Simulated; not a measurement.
Input of a run:

File input.yaml:

```yaml
crystal:
  lattice:
    - [-2.34185, 1.7113, 0.0]
    - [0.85003, 0.0, -5.05787]
    - [-2.34185, -5.1339, 0.0]
  atoms:
    - { symbol: Cu, position: [0.24799691, 0.00060149, 0.24329664] }
    - { symbol: Cu, position: [0.74799691, 0.00060149, 0.74329664] }
    - { symbol: Cu, position: [0.99799691, 0.50060149, 0.49329664] }
    - { symbol: Cu, position: [0.49799691, 0.50060149, 0.99329664] }
    - { symbol: O, position: [0.70719691, 0.75060149, 0.28409664] }
    - { symbol: O, position: [0.20719691, 0.75060149, 0.78409664] }
    - { symbol: O, position: [0.78879691, 0.25060149, 0.20249664] }
    - { symbol: O, position: [0.30482166, 0.24578955, 0.75612355] }
hamiltonian:
  xc: pbesol
  pseudopotentials: { kind: paw }
  hubbard: { sites: [{ species: Cu, l: d, u_eff: 4.5 }] }
kpoints:
  mp_grid: { grid: [9, 5, 5] }
  band_path:
    path:
      - [[0.0, 0.0, -0.5], [0.0, 0.0, 0.0], [0.0, 0.5, 0.0]]
      - [[0.0, 0.5, -0.5], [0.0, 0.0, 0.0], [0.5, -0.5, 0.0]]
      - [[0.5, -0.5, -0.5], [0.0, 0.0, 0.0], [0.5, 0.0, 0.0]]
      - [[0.5, 0.0, -0.5], [0.0, 0.0, 0.0]]
    npoints: 10
scf:
  occupations: { method: fermi_dirac, width: 0.05 }
  n_extra_bands: 20
output:
  forces: true
  stress: true
  eigenvalues: true
  fatbands: true
```

Potentials or basis: built-in PAW.

Launch:

```sh
$ dft run input.yaml --threads 4 --pin off --max-ram 11264MiB --backend cpu --events-out ev --progress --plain --runs-dir out
```

(1) Estimate the pressure.

(2) Predict the largest force.

(3) Estimate the band gap on the k mesh.

Answers

(1) 2.6 GPa.

(2) 2.584 eV/Å.

(3) none (metal or under the smearing width).

Caveat: the pressure holds a Pulay correction of +0.8 GPa for the finite cutoff; the run has no spin polarisation; U without spin polarisation on a metal has little footing; the PAW data sets come from PBE, with cores solved anew for the run's functional, which leaves a small shift of forces and pressure; forces of over 1 eV/Å show positions far from the minimum, so gaps and moduli don't describe the material at rest.

Time and hardware: a run of the PBEsol+U band structure behind this (8 atoms in its input) needed 56 s of wall time on 4 threads of Arm Neoverse V1, with a peak memory of 0.89 GiB. The host was shared with other jobs. The program was a development build.
